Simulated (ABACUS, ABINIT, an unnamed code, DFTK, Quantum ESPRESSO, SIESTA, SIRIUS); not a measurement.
# LaP: programs and potentials compared

```
CELL_PARAMETERS angstrom
0.00000 3.01250 3.01250
3.01250 0.00000 3.01250
3.01250 3.01250 0.00000
ATOMIC_POSITIONS crystal
La 0.00000 0.00000 0.00000
P 0.50000 0.50000 0.50000
```

Alike in all runs: task single point; functional PBEsol; k mesh 8 × 8 × 8; occupations fermi-dirac, width 0.05 eV; no spin polarisation; no spin-orbit coupling. A missing gap at this level doesn't show that the real crystal is a metal. Pressure is positive in compression and, in plane waves, holds the error of the finite cutoff.

| program and potentials | plane-wave cutoff (eV) | notes | band gap (eV) | pressure (GPa) |
| --- | --- | --- | --- | --- |
| ABACUS, PseudoDojo NC SR 0.4.1 PBEsol standard, plane waves | 1510 | - | no gap | -1.80 |
| DFTK, PseudoDojo SR PBEsol 0.4.1 standard (PBEsol) | 1497 | - | no gap | -1.80 |
| ABINIT, PseudoDojo NC SR PBEsol v0.4.1 standard | 1497 | - | no gap | -1.80 |
| Quantum ESPRESSO, GBRV 1.5 PBEsol | 612 | - | ? | ? |
| unnamed code, all-electron LAPW, scalar-relativistic | - | - | no gap | -1.68 |
| SIESTA, files PseudoDojo sr-pbesol-0.4.1-standard, DZP (energy shift 0.003 Ry; two zetas on semicore shells) | - | atomic basis | no gap | -0.47 |
| SIRIUS, PseudoDojo 0.4.1 PBEsol standard (scalar relativistic) | 1500 | - | no gap | -1.80 |

Task: Estimate from the other rows what the run with Quantum ESPRESSO, GBRV 1.5 PBEsol gave.

Result: No band gap; pressure -1.71 GPa. The other rows, which needn't bracket it: pressure -1.80 to -0.47.

Time and hardware: 7 timed runs behind this (inputs of 2 atoms), on 1 to 4 threads or MPI ranks of various AMD EPYC, Arm Neoverse and Intel Xeon processors. Of these: PBEsol single point in the unnamed code, 2.3 s on 2 threads. Time covers all that its run computed. The hosts were shared, and the unnamed code was a development build. Quantum ESPRESSO was version 7.5.
